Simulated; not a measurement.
# Stability of a relaxed cell of LuPO₄

Atoms and cell were relaxed at zero pressure (0.3 % in volume from the start). The relaxed cell:

```xyz
12
Lattice="-3.4398 3.4398 2.9989 3.4398 -3.4398 2.9989 3.4398 3.4398 -2.9989" Properties=species:S:1:pos:R:3 pbc="T T T"
Lu    0.0000    5.1597    0.7497
Lu    3.4398   -1.7199    2.2491
P     0.0000    1.7199    2.2491
P     3.4398    1.7199    0.7497
O     0.0000    2.9302    1.2711
O     2.2295    1.7199   -0.2283
O     0.0000    0.5096    1.2711
O     4.6501    1.7199   -0.2283
O     3.4398    0.5096    1.7278
O    -1.2103    1.7199    3.2272
O     3.4398    2.9302    1.7278
O     1.2103    1.7199    3.2272
```

Space group I4_1/amd (No. 141); conventional cell a = 6.880 Å, b = 6.880 Å, c = 5.998 Å, α = 90.00°, β = 90.00°, γ = 90.00°.

Method: PBE, PAW datasets, plane waves to 420 eV, 4×4×4 Γ-centred mesh, fermi-dirac occupations of width 0.082 eV. Spin: none; no U, no spin-orbit coupling.

Problem. What is its formation energy?

Solution. -2.961 eV an atom at 0 K against the elements' lowest computed crystals and the free molecules of gases, with no empirical correction.

Problem. Is it stable against splitting into other phases?

Solution. Against the table of rival phases, relaxed alike, its height over the hull falls in the band under 25 meV an atom.

The start was: a database entry at a slightly scaled volume.

Caveats: differences under 20 meV an atom lie within the error of meshes and cutoff; the relaxation keeps the start's symmetry, so a distorted cell may lie lower.

Timing: the run behind this (12 atoms in its input) needed 71 s on 2 threads of Arm Neoverse V1, with a peak memory of 0.52 GiB. Launch command: `dft run input.yaml --threads 2 --pin off --max-ram 2560MiB --backend cpu --events-out ev --progress --plain --runs-dir out`. The host was shared with other jobs. The program was a development build.
